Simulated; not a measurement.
## PdRh: the effect of functional

PdRh:

```
CELL_PARAMETERS angstrom
1.35106 0.78003 4.40348
-1.35106 0.78003 4.40348
0.00000 -1.56007 4.40348
ATOMIC_POSITIONS crystal
Pd 0.00000 0.00000 0.00000
Rh 0.50000 0.50000 0.50000
```

The cell comes from a database or a generator and needn't be the stable form of this composition.

The cell isn't the ideal one: volume scaled by 0.94.

Alike in all runs:

* Program: an electronic-structure code
* Task: single point
* Potentials or basis: built-in PAW
* k mesh: 11 × 11 × 11
* Occupations: fermi-dirac, width 0.05 eV
* Spin: no spin polarisation

Q: One run gave: pressure 1.8 GPa. Which functional did it use?
A. PBEsol
B. r2SCAN
C. LDA

A: A.

| functional | cutoff | pressure (GPa) |
| --- | --- | --- |
| LDA | 420 eV (not typed: the program's choice for these potentials) | -4.4 |
| PBEsol | 420 eV (not typed: the program's choice for these potentials) | 1.8 |
| r2SCAN | 500 eV (not typed: the program's choice for these potentials) | 6.6 |

Caveats: the PAW data sets come from PBE, with cores solved anew for the run's functional, which leaves a small shift of forces and pressure.

Runs at the PBE level aren't shown here.

Wall times with 2 atoms in the input: LDA single point, 5.5 s; PBEsol single point, 5.6 s; r2SCAN single point, 7.6 s. They ran on one thread of Intel Xeon at 2.3 GHz. This isn't a like-for-like benchmark. The hosts were shared, and the program was a development build.
